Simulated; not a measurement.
Mo under compression and expansion

```cif
data_structure
_symmetry_space_group_name_H-M 'Im-3m'
_symmetry_Int_Tables_number 229
_cell_length_a 3.1676
_cell_length_b 3.1676
_cell_length_c 3.1676
_cell_angle_alpha 90.000
_cell_angle_beta 90.000
_cell_angle_gamma 90.000
_cell_volume 31.78
loop_
_atom_site_label
_atom_site_type_symbol
_atom_site_symmetry_multiplicity
_atom_site_Wyckoff_symbol
_atom_site_fract_x
_atom_site_fract_y
_atom_site_fract_z
_atom_site_occupancy
Mo1 Mo 2 a 0.00000 0.00000 0.00000 1
```

The runs use the primitive cell with vectors (-1.584, 1.584, 1.584), (1.584, -1.584, 1.584), (1.584, 1.584, -1.584) Å, to which the k mesh refers.

Structure from Materials Project entry mp-129 (possibly hypothetical), not relaxed further.

All numbers are computed: DFT, r2SCAN, all-electron LAPW, scalar-relativistic; DFT, r2SCAN, PAW with the program's default frozen-core files, scalar-relativistic.

For LAPW: a Γ-centred 15×15×15 k mesh, Fermi–Dirac smearing of 0.05 eV, basis error target 1 meV/atom, no spin polarisation. PAW takes a cutoff of 500 eV at this cell (files made with PBE, cores remade for this functional). The runs share mesh, smearing and spin set-up. Plane-wave (PAW) pressures include the program's estimate of the Pulay term.

The cell above is scaled evenly, with fractional coordinates and shape held.

```
V/V(cell)  V (Å³/atom)  P, LAPW (GPa)  P, PAW (GPa)  free energy over the lowest listed, PAW (meV/atom)
   0.9405       14.946          13.87         13.90                                                26.2
   0.9700       15.415           4.24          4.27                                                 0.0
   1.0000       15.892          -4.16         -4.12                                                 0.1
   1.0300       16.368         -11.32        -11.28                                                23.3
   1.0600       16.845              ?             ?                                                   ?
```

Problem. Fill in the row V/V(cell) = 1.0600.

Solution. P, LAPW (GPa) = -17.41, P, PAW (GPa) = -17.37, free energy over the lowest listed, PAW (meV/atom) = 66.2.

Problem. What do Birch–Murnaghan fits to the pressures give?

Solution. LAPW: V0 = 15.65 Å³/atom, B0 = 275 GPa, B0′ = 4.2; PAW: V0 = 15.65 Å³/atom, B0 = 275 GPa, B0′ = 4.2.

PAW's V0 lies 0.01 % from the all-electron value and its B0 -0.1 %. Symmetry fixes shape and coordinates here, so this is the relaxed modulus.

Timing: 10 timed runs behind this took 2.6 to 9.7 s of wall time each (median 6.8 s), on one thread (processor not recorded). The program was a development build.
